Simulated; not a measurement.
**CdAg: what symmetry allows forces and stress to be**

```
Cd Ag
1.0
     1.77395   -2.48275    0.00000
     1.77395    2.48275    0.00000
     0.00000    0.00000    4.48290
Cd Ag
1 1
Direct
  0.54463 0.54463 0.50000
  0.95537 0.95537 0.00000
```

The calculation used DFT PBE, scalar-relativistic, plane waves, PAW.

Cutoff 420 eV; k points 16×16×10 on the computed 2-atom cell (Γ-centred); Gaussian smearing, width 0.10 eV; no spin polarisation.

This distorted cell has space group Amm2, with 4 operations.

Problem. Without a calculation: in which directions can each atom feel a force?

Solution. A force must be left unchanged by every operation that keeps its atom in place, so it lies in the space that those operations leave fixed. Atoms that the group maps onto each other feel forces of one size.
| atom | site symmetry | operations at the site | equivalent to atom | allowed force (Cartesian) |
| --- | --- | --- | --- | --- |
| Cd1 | mm2 | 4 | 1 | along (1.00, 0.00, 0.00) |
| Ag2 | mm2 | 4 | 2 | along (1.00, 0.00, 0.00) |

That leaves 2 independent force components of 6, tied by 1 condition that the forces sum to zero, so 1 remains. A relaxation in this cell that keeps the symmetry moves the atoms in these directions alone.

Problem. And the stress tensor?

Solution. It must be invariant under the point group, which leaves 3 independent components: yz, xz, xy vanish.

Problem. Do the computed values obey this?

Solution. Yes. Forces (eV/Å):
```
Cd1 -0.867  0.000  0.000
Ag2  0.867  0.000  0.000
```

Stress (GPa, compression positive, xx yy zz yz xz xy): 1.88 -3.74 7.98 0.00 0.00 0.00. The program imposes the same operations on density, forces and stress, so this confirms the analysis and is no independent test of the calculation.

Run time: the PBE single point behind this (2 atoms in its input) took 20 s (wall time) on one thread (processor not recorded). The program was a development build.
